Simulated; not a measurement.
**AlGaAs2: an axial (c/a) deformation path**

An exercise on one series of results from a longer session: the logs are not shown, and one member is left open.

Program: an electronic-structure code. Level of theory: DFT LDA, scalar-relativistic, plane waves, PAW. These are calculated values, not measurements.

### Starting point

It takes space group R3m (No. 160, trigonal). Conventional cell: a = 4.011 Å, b = 4.011 Å, c = 19.638 Å, α = 90.00°, β = 90.00°, γ = 120.00°. Al (site symmetry 3m) has 4 As at 2.45 to 2.46 Å as nearest neighbours. Ga (site symmetry 3m) is surrounded by 4 As at 2.46 Å. Around As (site symmetry 3m) lie 1 Al at 2.46 Å and 3 Ga at 2.46 Å. Around As (site symmetry 3m) lie 3 Al at 2.45 Å and 1 Ga at 2.46 Å.

Structure file:

```xyz
4
Lattice="2.0057 1.1580 6.5459 -2.0057 1.1580 6.5459 0.0000 -2.3159 6.5459" Properties=species:S:1:pos:R:3 pbc="T T T"
Al    0.0000    0.0000   19.6329
Ga    0.0000    0.0000    9.8213
As    0.0000    0.0000    2.4516
As    0.0000    0.0000   12.2788
```

Source of the structure: the Materials Project (structure only).

Set-up of the first run:

input.yaml

```yaml
crystal:
  lattice:
    - [2.0056614335, 1.1579691685, 6.5458783057]
    - [-2.0056614335, 1.1579691685, 6.5458783057]
    - [0.0, -2.3159383371, 6.5458783057]
  atoms:
    - { symbol: Al, position: [0.99975888, 0.99975888, 0.99975888] }
    - { symbol: Ga, position: [0.50012895, 0.50012895, 0.50012895] }
    - { symbol: As, position: [0.12484424, 0.12484424, 0.12484424] }
    - { symbol: As, position: [0.62526893, 0.62526893, 0.62526893] }
basis:
  ecutwfc: 420
kpoints:
  mp_grid: { grid: [6, 6, 6] }
hamiltonian:
  xc: lda
scf:
  occupations: { method: gaussian, width: 0.1 }
output:
  forces: true
  stress: true
  eigenvalues: true
```

Run with:

```sh
$ dft run input.yaml --threads 1 --pin off --max-ram 1228MiB --backend cpu --events-out ev --progress --plain --runs-dir out
```

Among the steps run: A first look at the start; Point ρ = 0.850; Point ρ = 1.200; Point ρ = 0.920; ρ = 1.100.

One table of the session follows, with a row left open; its other results are not shown here.

It belongs to the step «The scan collected». 

```
    ρ  ΔE (meV/atom)  pressure (GPa)  gap on the mesh (eV)
0.850          210.9             1.3                  0.11
0.920              ?               ?                     ?
1.000            0.0            -2.0                  0.69
1.100           56.7            -1.1                  0.53
1.200          192.3             1.3                  0.00
```

Estimate the missing values for ρ = 0.920.

Worked estimate for «ΔE (meV/atom)». A straight line through the neighbours (0.850, 210.9) and (1.000, 0.0) gives 210.9 + (0.0 − 210.9) × (0.920 − 0.850) / (1.000 − 0.850) = 112.5; a parabola fitted to 3 rows on both sides gives 68.3.

**Answer.** ΔE (meV/atom): 51.8; pressure (GPa): -1.2; gap on the mesh (eV): 0.28. In «ΔE (meV/atom)» the line misses by +60.7 and the parabola by +16.5.

Where the gap reads zero, the mesh chosen for the insulator is on the coarse side.

Run times: 4 of the runs behind this (LDA single point; inputs of 4 atoms) took 21 to 22 s of wall time each, on one thread (processor not recorded). The program was a development build.
